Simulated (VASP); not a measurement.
Crystal: TiClO.

```
CELL_PARAMETERS angstrom
3.38000 0.00000 0.00000
0.00000 3.79000 0.00000
0.00000 0.00000 8.03000
ATOMIC_POSITIONS crystal
Ti 0.50000 0.00000 0.87800
Ti 0.00000 0.50000 0.12200
Cl 0.00000 0.00000 0.68000
Cl 0.50000 0.50000 0.32000
O 0.00000 0.00000 0.06500
O 0.50000 0.50000 0.93500
```

```yaml
Program: VASP 6.6.1
Task: relaxation of cell and atoms
Functional: LDA
Potentials_or_basis: VASP PAW LDA potentials, release 64 (Ti_sv, Cl, O)
Cutoff: 600 eV
k_mesh: 6 × 5 × 3
Occupations: fermi-dirac, width 0.05 eV
Spin: no spin polarisation
```

At the start: pressure -5.0 GPa; volume 17.14 Å³/atom.

Task: How do energy, volume and symmetry change on relaxing?

Result: Over 28 steps the energy falls by 137.0 meV/atom and the volume is 15.24 Å³/atom (-11.1 %); space group Pmmn (No. 59, to 0.05 Å).

Step by step:
| step | energy change (eV) | largest force (eV/Å) | pressure (GPa) | volume (Å³) |
| --- | --- | --- | --- | --- |
| 1 | 0.0000 | 1.8594 | -5.03 | 102.87 |
| 2 | -0.2646 | 0.4761 | 4.32 | 95.01 |
| 3 | -0.3033 | 0.2881 | 1.41 | 96.95 |
| 4 | -0.5043 | 0.4916 | 1.10 | 95.79 |
| 5 | -0.5200 | 0.7065 | 1.36 | 95.29 |
| 6 | -0.5687 | 0.5429 | -1.98 | 97.03 |
| 7 | -0.5687 | 0.5287 | -1.90 | 96.98 |
| 8 | -0.6223 | 0.6563 | -1.39 | 96.16 |
| 9 | -0.7217 | 0.6741 | -0.22 | 93.65 |
| 10 | -0.7625 | 0.4116 | 0.58 | 92.56 |
| 11 | -0.7652 | 0.3882 | 0.40 | 92.77 |
| 12 | -0.7979 | 0.2461 | 0.27 | 92.90 |
| 13 | -0.8164 | 0.0932 | 0.20 | 93.02 |
| 14 | -0.8164 | 0.0974 | 0.20 | 93.02 |
| 15 | -0.8175 | 0.0583 | -0.48 | 93.36 |
| 16 | -0.8175 | 0.0541 | -0.38 | 93.31 |
| 17 | -0.8186 | 0.0380 | -0.17 | 93.10 |
| 18 | -0.8188 | 0.0513 | 0.08 | 92.86 |
| 19 | -0.8196 | 0.0638 | -0.03 | 92.77 |
| 20 | -0.8198 | 0.0781 | -0.16 | 92.67 |
| 21 | -0.8207 | 0.0575 | -0.10 | 92.35 |
| 22 | -0.8209 | 0.0548 | -0.02 | 91.95 |
| 23 | -0.8214 | 0.0360 | 0.02 | 91.72 |
| 24 | -0.8217 | 0.0182 | 0.09 | 91.35 |
| 25 | -0.8220 | 0.0206 | -0.01 | 91.42 |
| 26 | -0.8221 | 0.0347 | -0.15 | 91.52 |
| 27 | -0.8222 | 0.0203 | -0.01 | 91.44 |
| 28 | -0.8222 | 0.0160 | 0.04 | 91.42 |

Final structure:
```cif
data_structure
_symmetry_space_group_name_H-M 'P 1'
_symmetry_Int_Tables_number 1
_cell_length_a 3.1986
_cell_length_b 3.9773
_cell_length_c 7.1861
_cell_angle_alpha 90.000
_cell_angle_beta 90.000
_cell_angle_gamma 90.000
_cell_volume 91.42
loop_
_atom_site_label
_atom_site_type_symbol
_atom_site_fract_x
_atom_site_fract_y
_atom_site_fract_z
_atom_site_occupancy
Ti1 Ti 0.50000 0.00000 0.91091 1
Ti2 Ti 0.00000 0.50000 0.08909 1
Cl1 Cl 0.00000 0.00000 0.66436 1
Cl2 Cl 0.50000 0.50000 0.33564 1
O1 O 0.00000 0.00000 0.08048 1
O2 O 0.50000 0.50000 0.91952 1
```

Time and hardware: the LDA cell relaxation behind this (6 atoms in its input) took 22 min (wall time) on one MPI rank of Intel Xeon Platinum 8488C (Sapphire Rapids). The command was `mpirun -np 1 vasp_std > vasp.out`. The host was shared with other jobs.
